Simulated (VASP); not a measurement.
The system is YNi2P2.

```
CELL_PARAMETERS angstrom
-1.92950 1.92950 4.66600
1.92950 -1.92950 4.66600
1.92950 1.92950 -4.66600
ATOMIC_POSITIONS crystal
Y 0.00000 0.00000 0.00000
Ni 0.25000 0.75000 0.50000
Ni 0.75000 0.25000 0.50000
P 0.62500 0.62500 0.00000
P 0.37500 0.37500 0.00000
```

* Program: VASP 6.6.1
* Task: relaxation of cell and atoms
* Functional: LDA
* Potentials or basis: VASP PAW LDA potentials, release 64 (Y_sv, Ni, P)
* Cutoff: 600 eV
* k mesh: 7 × 7 × 7
* Occupations: fermi-dirac, width 0.05 eV
* Spin: collinear spin, ferromagnetic start
* Starting moments: [0.0, 1.0, 1.0, 0.0, 0.0] μB

At the start: pressure -6.7 GPa; volume 13.90 Å³/atom.

Task: How do energy, volume and symmetry change on relaxing?

Result: Over 7 steps the energy falls by 12.7 meV/atom and the volume is 13.32 Å³/atom (-4.2 %); space group I4/mmm (No. 139, to 0.05 Å); moment 0.00 μB per cell.

The path:
```tsv
step	energy change (eV)	largest force (eV/Å)	pressure (GPa)	volume (Å³)
1	0.0000	0.0288	-6.67	69.49
2	0.0147	0.5120	8.74	63.83
3	-0.0608	0.2103	-0.07	66.72
4	-0.0608	0.2154	0.08	66.66
5	-0.0632	0.0434	0.12	66.56
6	-0.0633	0.0034	0.09	66.53
7	-0.0634	0.0006	-0.07	66.60
```

Final structure:
```yaml
crystal:
  lattice:
    - [-1.90053, 1.90053, 4.60948]
    - [1.90053, -1.90053, 4.60948]
    - [1.90053, 1.90053, -4.60948]
  atoms:
    - { symbol: Y, position: [0.00000, 0.00000, 0.00000] }
    - { symbol: Ni, position: [0.25000, 0.75000, 0.50000] }
    - { symbol: Ni, position: [0.75000, 0.25000, 0.50000] }
    - { symbol: P, position: [0.62379, 0.62379, 0.00000] }
    - { symbol: P, position: [0.37621, 0.37621, 0.00000] }
```

Cost: the LDA cell relaxation behind this (5 atoms in its input) took 17 min (wall time) on one MPI rank of Intel Xeon 6975P-C (Granite Rapids). Command: `mpirun -np 1 vasp_std > vasp.out`. The host was shared, so the time is rough.
